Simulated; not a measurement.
This script for the program through its Python package starts 3 runs on InOF2, space group C2. What input does the engine get in each?

`terms.py`
```python
# -*- coding: utf-8 -*-
"""Taking single terms out of the free energy of InOF2."""

from dataclasses import dataclass
import warnings

import dft as az


@dataclass(frozen=True)
class RunConfig:
    mesh: tuple[int, ...] = (7, 7, 7)
    occupations: str = "fermi_dirac"


cfg = RunConfig()


def main():
    warnings.simplefilter("ignore", az.DeckWarning)

    inof2 = (
        az.Lattice.of((3.1596, -2.60722, 0.0), (3.1596, 2.60722, 0.0), (-0.55453, 0.0, 3.92885))
        .atom("In", (0.99417, 0.00583, 0.0))
        .atom("O", (0.14724, 0.85276, 0.5))
        .atom("F", (0.4904, 0.12281, 0.12423))
        .atom("F", (0.87719, 0.5096, 0.87577))
    )

    calculation = inof2.calculation().kpoints(mesh=cfg.mesh).occupations(cfg.occupations, width=50 * az.meV)
    with_term = calculation.functional("rpbe", dispersion="d3bj").basis(340).cutoff_correction(490).run().report
    without = calculation.functional("rpbe").basis(340).run().report
    finer = calculation.functional("rpbe").basis(490).run().report
    removed = az.free_energy_without(with_term, az.EnergyTerm.DISPERSION)
    print(f"dispersion term            {with_term['components']['e_disp']:.5f} eV")
    print(f"F less dispersion          {removed:.5f} eV, run without it {without['free_energy_ev']:.5f} eV")
    print(f"F less smearing term       {az.free_energy_without(without, az.EnergyTerm.SMEARING):.5f} eV")
    print(f"estimated gain to 490 eV   {with_term['cutoff_correction']['energy_ev']:.5f} eV, found {finer['free_energy_ev'] - without['free_energy_ev']:.5f} eV")


if __name__ == "__main__":
    main()
```

Run 1:
```yaml
crystal:
  lattice:
    - [3.1596, -2.60722, 0.0]
    - [3.1596, 2.60722, 0.0]
    - [-0.55453, 0.0, 3.92885]
  atoms:
    - { symbol: In, position: [0.99417, 0.00583, 0.0] }
    - { symbol: O, position: [0.14724, 0.85276, 0.5] }
    - { symbol: F, position: [0.4904, 0.12281, 0.12423] }
    - { symbol: F, position: [0.87719, 0.5096, 0.87577] }
basis:
  ecutwfc: 340.0
kpoints:
  mp_grid:
    grid: [7, 7, 7]
hamiltonian:
  xc: rpbe
  dispersion: d3bj
scf:
  occupations:
    method: fermi_dirac
    width: 0.05
output:
  cutoff_correction: 490.0
```

Run 2, against run 1:
```diff
-  dispersion: d3bj
-output:
-  cutoff_correction: 490.0
```

Run 3, against run 1:
```diff
-  ecutwfc: 340.0
+  ecutwfc: 490.0
-  dispersion: d3bj
-output:
-  cutoff_correction: 490.0
```

`python terms.py` gives:
```text
dispersion term            -1.46933 eV
F less dispersion          -7793.74602 eV, run without it -7793.74602 eV
F less smearing term       -7793.68555 eV
estimated gain to 490 eV   -0.46299 eV, found -0.45084 eV
```

Reading the output:
- Absolute energies stand on the zero of these potentials, so only differences at equal settings mean something. A total without «per atom» is that of the whole cell that was run.
- The cutoff lies under the one recommended for these potentials in some of the runs.
- The cell holds an odd number of electrons and is run without spin, so a magnetic state may lie lower.
- Dispersion corrections can be off by several per cent in the lattices of metals, and by several GPa in the pressure at a fixed cell.
- The mesh is modest for a metal, so energies can be off by several to tens of meV an atom and pressures by half a GPa or more; differences at equal mesh fare better.
- This cell is a computed structure, which may not be the phase found in nature.
- The script silences the warnings on its input, which a real study should read.
- Timing: 37 s on 1 thread of Arm Neoverse V2, with other jobs on the host, peak memory 0.51 GiB.
